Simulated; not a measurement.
## ZnSe: random displacements

Level of theory: DFT PBE, scalar-relativistic, plane waves, PAW. Settings: plane waves to 420 eV, k-mesh 6×6×6 (Γ-centred), Gaussian smearing 0.05 eV. No spin polarisation. Energies are free energies at this smearing, counted from the undisturbed cell; pressure is positive in compression.

Zero of the scan (as given, not relaxed at this level):

```
CELL_PARAMETERS angstrom
5.66760 0.00000 0.00000
0.00000 -5.66760 0.00000
0.00000 0.00000 -5.66760
ATOMIC_POSITIONS crystal
Zn 0.00000 0.50000 0.50000
Zn 0.50000 0.00000 0.50000
Zn 0.50000 0.50000 0.00000
Zn 0.00000 0.00000 0.00000
Se 0.75000 0.75000 0.75000
Se 0.25000 0.25000 0.75000
Se 0.25000 0.75000 0.25000
Se 0.75000 0.25000 0.25000
```

After a displacement of all atoms with no net shift and a strain of the cell, the run gives ΔE = 50.5 meV/atom; stress (xx, yy, zz, yz, xz, xy; compression positive) (5.06, 6.02, 4.14, 3.31, -1.47, -3.70) GPa; gap on the mesh 1.18 eV.

```csv
atom,Fx (eV/Å),Fy,Fz
Zn1,0.549,-0.429,-0.448
Zn2,0.273,-0.258,-0.563
Zn3,0.360,-0.229,-0.317
Zn4,0.291,0.018,-0.250
Se5,-0.162,0.235,-0.109
Se6,-0.204,0.153,0.109
Se7,-0.695,0.377,0.718
Se8,-0.413,0.133,0.861
```

(1) Which displacements (Å, in the unstrained cell) and strain were applied?

Results:

(1)
```
atom ux uy uz
 Zn1  -0.02   0.00   0.01
 Zn2   0.02  -0.01  -0.01
 Zn3  -0.01   0.03   0.02
 Zn4   0.01   0.00  -0.03
 Se5  -0.01  -0.02   0.03
 Se6  -0.03   0.00   0.04
 Se7   0.05   0.00  -0.03
 Se8   0.00   0.01  -0.03
```
Strain (Voigt, engineering shear): (-0.0074, -0.0412, 0.0160, -0.0472, 0.0152, 0.0526).

Cost: 1 run of about 2 core-minutes, on Arm Neoverse V2 (shared hosts).